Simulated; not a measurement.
The system is Bi2Pd (Urvantsevite).

```
Bi Pd
1.0
    -1.68100    1.68100    6.49150
     1.68100   -1.68100    6.49150
     1.68100    1.68100   -6.49150
Bi Pd
2 1
Direct
  0.63700 0.63700 0.00000
  0.36300 0.36300 0.00000
  0.00000 0.00000 0.00000
```

Base run:

* Program: an electronic-structure code
* Functional: r2SCAN
* Potentials or basis: all-electron LAPW, scalar-relativistic
* Cutoff: 211 eV
* Density cutoff: 844 eV
* Basis error allowed: 0.002 eV/atom
* k mesh: 11 × 11 × 11
* Occupations: fermi-dirac, width 0.05 eV
* Spin: no spin polarisation

Its results: pressure 1.3 GPa; largest force 0.135 eV/Å.

Q: After a change of settings the same cell gave: pressure -3.6 GPa; largest force 0.284 eV/Å. Which change was it?
A. functional from r2SCAN to PBEsol; basis error allowed from 0.002 eV/atom to 0.001 eV/atom
B. functional from r2SCAN to LDA
C. functional from r2SCAN to PBEsol

A: B.

Not every run made on this cell is shown here.

Wall times with 3 atoms in the input: PBEsol single point, 58 s; LDA band structure, 62 s; PBEsol band structure, 68 s; r2SCAN band structure, 74 s. They ran on 2 threads of Arm Neoverse V1 or Arm Neoverse V2. Each time covers all that its run computed. The hosts were shared, and the program was a development build.
